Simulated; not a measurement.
Theory: DFT r2SCAN, scalar-relativistic, plane waves, PAW. Settings: cutoff 500 eV, Γ-centred meshes no coarser than 0.19 Å⁻¹ for metals and 0.3 Å⁻¹ for insulators (2π included), Gaussian smearing.

These are static lattice energies at zero pressure. The comparison covers the computed candidates alone. For metals, differences of a few meV/atom aren't resolved. No run is spin-polarised.

15 distinct structures were compared, and 3 of them are shown here.

(1) Order these relaxed structures of K by energy, lowest first, with the energy over the lowest of them.
A.

Space group P4/mmm (No. 123). a = 6.101 Å, b = 6.101 Å, c = 11.636 Å, α = 90.00°, β = 90.00°, γ = 90.00°
| atom | site | symmetry | x | y | z |
| --- | --- | --- | --- | --- | --- |
| K | 4i | 2mm. | 0.5000 | 0.0000 | 0.3135 |
| K | 1a | 4/mmm | 0.0000 | 0.0000 | 0.0000 |

B.

Space group Fmmm (No. 69). a = 4.842 Å, b = 7.830 Å, c = 16.456 Å, α = 90.00°, β = 90.00°, γ = 90.00°
```csv
atom,site,symmetry,x,y,z
K,8i,mm2,0.5000,0.0000,0.3695
```

C.

Space group Fm-3m (No. 225). a = 6.746 Å, b = 6.746 Å, c = 6.746 Å, α = 90.00°, β = 90.00°, γ = 90.00°
| atom | site | symmetry | x | y | z |
| --- | --- | --- | --- | --- | --- |
| K | 4a | m-3m | 0.0000 | 0.0000 | 0.0000 |

Answers

(1) C (0 meV/atom), B (34 meV/atom), A (126 meV/atom).

Cost: 25 of the runs behind this (r2SCAN cell relaxation) took 3.4 s to 9.4 min of wall time each (median 67 s), on 1 to 8 threads of Intel Xeon Platinum 8488C (Sapphire Rapids), where recorded. Some hosts were shared, so the times are rough. The program was a development build.
